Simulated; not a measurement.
## CuCl2: the effect of functional

The system is CuCl2.

```xyz
3
Lattice="-2.2549 2.2549 6.8599 2.2549 -2.2549 6.8599 2.2549 2.2549 -6.8599" Properties=species:S:1:pos:R:3 pbc="T T T"
Cu    0.0000    0.0000    0.0000
Cl    2.2549    0.0000    0.0000
Cl    0.0000    2.2549    0.0000
```

Measurements of this composition are mostly on another form, of space group No. 12.

Alike in all runs:

```yaml
Program: an electronic-structure code
Task: band structure
Potentials_or_basis: all-electron LAPW, scalar-relativistic
Cutoff: 286 eV (chosen from the basis error)
Basis_error_allowed: 0.002 eV/atom
k_mesh: 8 × 8 × 8
Occupations: fermi-dirac, width 0.05 eV
Spin: no spin polarisation
```

| functional | pressure (GPa) |
| --- | --- |
| PBEsol | ? |
| LDA | -1.9 |
| r2SCAN | -0.3 |

Task: What does the run with functional PBEsol give?

Result: Pressure -0.9 GPa.

Caveats: an odd number of electrons without spin polarisation forces a metal; a magnetic or distorted state may lie lower; the run has no spin polarisation.

Wall-clock times with 3 atoms in the input: LDA band structure, 11 s; PBEsol band structure, 11 s; r2SCAN band structure, 13 s. They ran on 2 threads of AMD EPYC 9R45 (Zen 5). The times give a sense of scale, and aren't a controlled comparison. The hosts were shared, and the program was a development build.
